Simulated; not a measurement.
Crystal: CuS.

```
CELL_PARAMETERS angstrom
0.00000 2.43990 2.43990
2.43990 0.00000 2.43990
2.43990 2.43990 0.00000
ATOMIC_POSITIONS crystal
Cu 0.00000 0.00000 0.00000
S 0.50000 0.50000 0.50000
```

Measurements of this composition are mostly on another form, of space group No. 194.

```yaml
Program: an electronic-structure code
Task: relaxation of cell and atoms
Functional: RPBE
Potentials_or_basis: all-electron LAPW, scalar-relativistic
Basis_error_allowed: 0.001 eV/atom
k_mesh: 9 × 9 × 9
Occupations: fermi-dirac, width 0.05 eV
Spin: no spin polarisation
```

At the start: volume 14.53 Å³/atom.

Q: How do energy, volume and symmetry change on relaxing?

A: Over 5 steps the energy falls by 7.2 meV/atom and the volume is 15.11 Å³/atom (+4.0 %); space group Fm-3m (No. 225, to 0.05 Å).

Step by step:
```csv
step,energy change (eV),largest force (eV/Å),volume (Å³)
1,0.0000,0.0000,29.05
2,-0.0115,0.0000,29.69
3,-0.0143,0.0000,30.19
4,-0.0143,0.0000,30.23
5,-0.0143,0.0000,30.23
```

Final structure:
```cif
data_structure
_symmetry_space_group_name_H-M 'P 1'
_symmetry_Int_Tables_number 1
_cell_length_a 3.4965
_cell_length_b 3.4965
_cell_length_c 3.4965
_cell_angle_alpha 60.000
_cell_angle_beta 60.000
_cell_angle_gamma 60.000
_cell_volume 30.23
loop_
_atom_site_label
_atom_site_type_symbol
_atom_site_fract_x
_atom_site_fract_y
_atom_site_fract_z
_atom_site_occupancy
Cu1 Cu 0.00000 0.00000 0.00000 1
S1 S 0.50000 0.50000 0.50000 1
```

Caveat: the run has no spin polarisation.

Time and hardware: the RPBE cell relaxation behind this (2 atoms in its input) took 24 s (wall time) on one thread of Arm Neoverse V2, with a peak memory of 0.3 GiB. The command was `dft run input.yaml --threads 1 --pin off --max-ram 3072MiB --backend cpu --events-out ev --progress --plain --runs-dir out`. The host was shared with other jobs. The program was a development build.
